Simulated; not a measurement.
# MgPd: relativistic levels of theory

Aim: hold the cell of MgPd and change the physics step by step: no relativity; spin-orbit coupling on; inner shells corrected to Dirac's equation.

Program: an electronic-structure code. Level of theory: DFT, at the level named in each step. These are calculated values, not measurements.

1 further run of the same task is left out (it didn't finish). Runs told in other sessions of the task aren't counted.

## 1. The system as given

Symmetry: Pm-3m, No. 221, cubic system. The conventional cell has a = 3.160 Å, b = 3.160 Å, c = 3.160 Å, α = 90.00°, β = 90.00°, γ = 90.00°. Mg (site symmetry m-3m) is surrounded by 8 Pd at 2.74 Å. Pd (site symmetry m-3m) is surrounded by 8 Mg at 2.74 Å.

Coordinates:

```
CELL_PARAMETERS angstrom
3.16000 0.00000 0.00000
0.00000 3.16000 0.00000
0.00000 0.00000 3.16000
ATOMIC_POSITIONS crystal
Mg 0.00000 0.00000 0.00000
Pd 0.50000 0.50000 0.50000
```

The cell comes from a crystallographic database entry that wasn't checked; take it as a given geometry, which may be far from equilibrium.

Atoms are numbered in the order of the input: Mg1, Pd2.

## 2. No relativity, LAPW

Contents of input.yaml:

```yaml
crystal:
  lattice:
    - [3.16, 0.0, 0.0]
    - [0.0, 3.16, 0.0]
    - [0.0, 0.0, 3.16]
  atoms:
    - { symbol: Mg, position: [0.0, 0.0, 0.0] }
    - { symbol: Pd, position: [0.5, 0.5, 0.5] }
kpoints:
  mp_grid: { grid: [12, 12, 12] }
  band_path:
    path:
      - [0.0, 0.0, 0.0]
      - [0.0, 0.5, 0.0]
      - [0.5, 0.5, 0.0]
      - [0.0, 0.0, 0.0]
      - [0.5, 0.5, 0.5]
      - [0.0, 0.5, 0.0]
      - [0.5, 0.5, 0.5]
      - [0.5, 0.5, 0.0]
    npoints: 5
scf:
  occupations: { method: fermi_dirac, width: 0.03 }
hamiltonian:
  xc: pbe
  pseudopotentials:
    kind: all_electron
    lapw: { basis_error: 0.001 }
    relativity: none
output:
  forces: true
  stress: true
  eigenvalues: true
```

Command:

```sh
dft run input.yaml --threads 1 --pin off --max-ram 2048MiB --backend cpu --events-out ev --progress --plain --runs-dir out
```

## 3. Spin-orbit coupling on, LAPW

Edit input.yaml of step 2 so:

```diff
@@ -25,6 +25,3 @@
   xc: pbe
-  pseudopotentials:
-    kind: all_electron
-    lapw: { basis_error: 0.001 }
-    relativity: none
+  pseudopotentials: { kind: all_electron, lapw: { basis_error: 0.001 } }
 output:
@@ -33 +30,4 @@
   eigenvalues: true
+magnetization:
+  noncollinear: true
+  spin_orbit: true
```

## 4. Spin-orbit coupling on, PAW

Edit input.yaml of step 3 so:

```diff
@@ -25,3 +25,3 @@
   xc: pbe
-  pseudopotentials: { kind: all_electron, lapw: { basis_error: 0.001 } }
+  pseudopotentials: { kind: paw_fr }
 output:
@@ -30,2 +30,7 @@
   eigenvalues: true
+  efg: { contact_densities: true }
+  write_density: true
+  write_potential: true
+  elf: true
+  volumetric_format: npy
 magnetization:
```

## 5. Inner shells corrected to Dirac's equation, LAPW

Contents of input.yaml:

```yaml
crystal:
  lattice:
    - [3.16, 0.0, 0.0]
    - [0.0, 3.16, 0.0]
    - [0.0, 0.0, 3.16]
  atoms:
    - { symbol: Mg, position: [0.0, 0.0, 0.0] }
    - { symbol: Pd, position: [0.5, 0.5, 0.5] }
kpoints:
  mp_grid: { grid: [12, 12, 12] }
scf:
  occupations: { method: fermi_dirac, width: 0.03 }
hamiltonian:
  xc: pbe
  pseudopotentials:
    kind: all_electron
    lapw: { basis_error: 0.001 }
    dirac_shells: { Pd: ["3p", "3d"] }
output:
  forces: true
  stress: true
  eigenvalues: true
```

(Steps that only read results are left out.)

Q: Predict the outcome of this session. Wanted: pressure, no relativity, LAPW; pressure, spin-orbit coupling on, LAPW; pressure, inner shells corrected to Dirac's equation, LAPW.

As calculated:

| quantity | value |
| --- | --- |
| pressure, no relativity, LAPW | 6.14 GPa |
| pressure, spin-orbit coupling on, LAPW | 2.35 GPa |
| pressure, inner shells corrected to Dirac's equation, LAPW | 2.38 GPa |

Going from no relativity to the scalar-relativistic run with inner shells corrected to Dirac's equation moves the pressure by -3.76 GPa; the heaviest element has Z = 46. From that run, spin-orbit coupling moves the pressure by -0.03 GPa. With spin-orbit coupling: in pressure, PAW differs from LAPW by +0.05 GPa.

Run times: 4 timed runs behind this (inputs of 2 atoms) took 14 s to 2.3 min of wall time each, on one thread of Arm Neoverse V1. The hosts were shared with other jobs. The program was a development build.
